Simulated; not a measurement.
SrHfN2 (R-3m) from a database of computed structures (r2SCAN geometry), in the program:

```yaml
crystal:
  lattice:
    - [1.67060, 0.96452, 5.90375]
    - [-1.67060, 0.96452, 5.90375]
    - [0.00000, -1.92904, 5.90375]
  atoms:
    - { symbol: Sr, position: [0.00000, 0.00000, 0.00000] }
    - { symbol: Hf, position: [0.50000, 0.50000, 0.50000] }
    - { symbol: N, position: [0.23280, 0.23280, 0.23280] }
    - { symbol: N, position: [0.76720, 0.76720, 0.76720] }
```

G0W0@r2SCAN with 214 empty bands, a screening cutoff of 140 eV and a 4×4×4 mesh (PAW, contour deformation) gives 0.817 eV over the mesh points, from an r2SCAN gap of 0.603 eV; it sums over 237 bands with 221 plane waves in the screening and a wave cutoff of 500 eV. G0W0 values are finite-basis, finite-mesh values. Spin-unpolarised throughout; all numbers are computed.

**Question.** Another run gave a Kohn-Sham gap of 0.603 eV and a G0W0 gap of 0.918 eV, summing over 417 bands with 391 plane waves in the screening and a wave cutoff of 500 eV. What was changed?

**Answer.** Empty bands 394, screening cutoff 210 eV. The counts of bands and plane waves show that both rose or fell; the cutoff follows only within a few eV.

**Question.** Another run gave a Kohn-Sham gap of 0.603 eV and a G0W0 gap of 0.646 eV, summing over 115 bands with 105 plane waves in the screening and a wave cutoff of 500 eV. What was changed?

**Answer.** Empty bands 92, screening cutoff 80 eV. The counts of bands and plane waves show that both rose or fell; the cutoff follows only within a few eV.

No spin-orbit coupling is included; it can move band edges with weight on the heavy atoms by tenths of an eV.

Time and hardware: 3 timed runs behind this (inputs of 4 atoms) took 57 s to 8.4 min of wall time each, on 2 threads of Arm Neoverse V1. Launch command: `dft run input.yaml --threads 2 --pin off --max-ram 3686MiB --backend cpu --events-out ev --progress --plain --runs-dir out`. The hosts were shared with other jobs. The program was a development build.
